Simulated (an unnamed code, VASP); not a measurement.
# TiSi in VASP and in the unnamed code

File INCAR:

```
SYSTEM = TiSi
PREC = Accurate
ENCUT = 520
EDIFF = 1E-6
ISMEAR = 0
SIGMA = 0.1
LREAL = .FALSE.
LASPH = .TRUE.
NELM = 80
ALGO = Fast
ISIF = 2
LWAVE = .FALSE.
LCHARG = .TRUE.
GGA = PS
LELF = .TRUE.
LVHAR = .TRUE.
NBANDS = 15
```

KPOINTS

```
Automatic mesh
0
G
  12 16 16
  0 0 0
```

File POSCAR:

```
TiSi
1.0
    3.7989490000      0.0000000000      0.0000000000
    0.0000000000      1.8066970000      2.1394810000
    0.0000000000     -1.8066970000      2.1394810000
Ti Si
1 1
Direct
   -0.0047328880      0.0571482752      0.0137154251
    0.5000000000      0.5566640000      0.5566640000
```

Input for the unnamed code:

```yaml
crystal:
  lattice:
    - [3.798949, 0.0, 0.0]
    - [0.0, 1.806697, 2.139481]
    - [0.0, -1.806697, 2.139481]
  atoms:
    - { symbol: Ti, position: [-0.004732888, 0.0571482752, 0.0137154251] }
    - { symbol: Si, position: [0.5, 0.556664, 0.556664] }
basis:
  ecutwfc: 420
kpoints:
  mp_grid: { grid: [12, 16, 16] }
hamiltonian:
  xc: pbesol
scf:
  occupations: { method: gaussian, width: 0.1 }
output:
  forces: true
  stress: true
  eigenvalues: true
  populations: true
```

Change from the starting cell: one atom moved.

Alike in both runs: task single point; functional PBEsol; k mesh 12 × 16 × 16; occupations gaussian, width 0.1 eV; no spin polarisation.

```csv
,VASP,unnamed code
version,VASP 6.6.1,unnamed code
potentials or method,"VASP PAW PBE potentials, release 64 (Ti_sv, Si)","scalar-relativistic, plane waves, PAW"
plane-wave cutoff (eV),520,420
valence electrons in the cell,16,16
```

|  | VASP | unnamed code | unnamed code less VASP |
| --- | --- | --- | --- |
| gap on the k mesh at the Fermi level (eV) | none | none | - |
| pressure (GPa) | -4.9 | -4.0 | +0.88 |
| largest component of the traceless stress (GPa) | 1.47 | 1.38 | -0.094 |
| rms of the force components (eV/Å) | 0.296 | 0.294 | -0.0013 |

Atom by atom the forces differ by 0.001 eV/Å (rms over components). A gap of «none» marks a metal or a gap that the smearing closes.

Caveats: the PAW data sets were made with another functional, which shifts forces and pressure a little (VASP).

Run times:

- unnamed code: 101 s of wall time on 1 thread (processor not recorded), started by `dft run input.yaml --threads 1 --pin off --max-ram 1331MiB --backend cpu --events-out ev --progress --plain --runs-dir out`.

Each time is that of a single run on a shared host, so it is rough. A run may also have computed things that aren't shown. The unnamed code was a development build.
